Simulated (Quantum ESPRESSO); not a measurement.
A run of Quantum ESPRESSO 7.5:

Contents of run.py:

```python
import numpy as np
from ase.calculators.espresso import Espresso, EspressoProfile
from ase.io import read

atoms = read('AgAu.xyz')

input_data = {
    'control': {'calculation': 'scf', 'prefix': 'pwscf', 'outdir': './tmp', 'tprnfor': True, 'tstress': True, 'disk_io': 'nowf'},
    'system': {'ecutwfc': 56.0, 'ecutrho': 448.0, 'nbnd': 22, 'occupations': 'smearing', 'smearing': 'fd', 'degauss': 0.00367493},
    'electrons': {'conv_thr': 4e-10, 'electron_maxstep': 120, 'mixing_beta': 0.5},
}
pseudopotentials = {'Au': 'au_pbesol_v1.uspp.F.UPF', 'Ag': 'ag_pbesol_v1.4.uspp.F.UPF'}
profile = EspressoProfile(command='mpirun -n 2 pw.x -nk 2', pseudo_dir='pseudo')
dft = Espresso(profile=profile, input_data=input_data, pseudopotentials=pseudopotentials, kpts=(10, 10, 6), koffset=(0, 0, 0))
atoms.calc = dft

print(f'energy {atoms.get_potential_energy():.8f} eV')
print('forces (eV/A)')
print(np.round(atoms.get_forces(), 6))
print('stress (eV/A^3, Voigt)')
print(np.round(atoms.get_stress(), 8))
print(f'Fermi level {dft.get_fermi_level():.4f} eV')
```

File AgAu.xyz:

```xyz
2
Lattice="2.9351665953 0.0000000000 0.0000000000 -1.4675832977 2.5419288359 0.0000000000 0.0000000000 0.0000000000 4.6969050500" Properties=species:S:1:pos:R:3 pbc="T T T"
Au     1.4675832978      0.8473096119      0.0000000000
Ag     0.0000000000      0.0000000000      2.3484525250
```

Potentials or basis: GBRV 1.5 PBEsol.

Command:

```sh
$ OMP_NUM_THREADS=1 python run.py
```

Hardware: 2 MPI ranks on Arm Neoverse V2, on a shared host.

Problem. How long does it take, and how much memory?

Solution. Run time: 20 s on 2 MPI ranks on Arm Neoverse V2, on a shared host, peak memory 0.38 GiB a rank. Counts: scf iterations 9, k pools 2, bands 22, k points 56, g dense 37913.
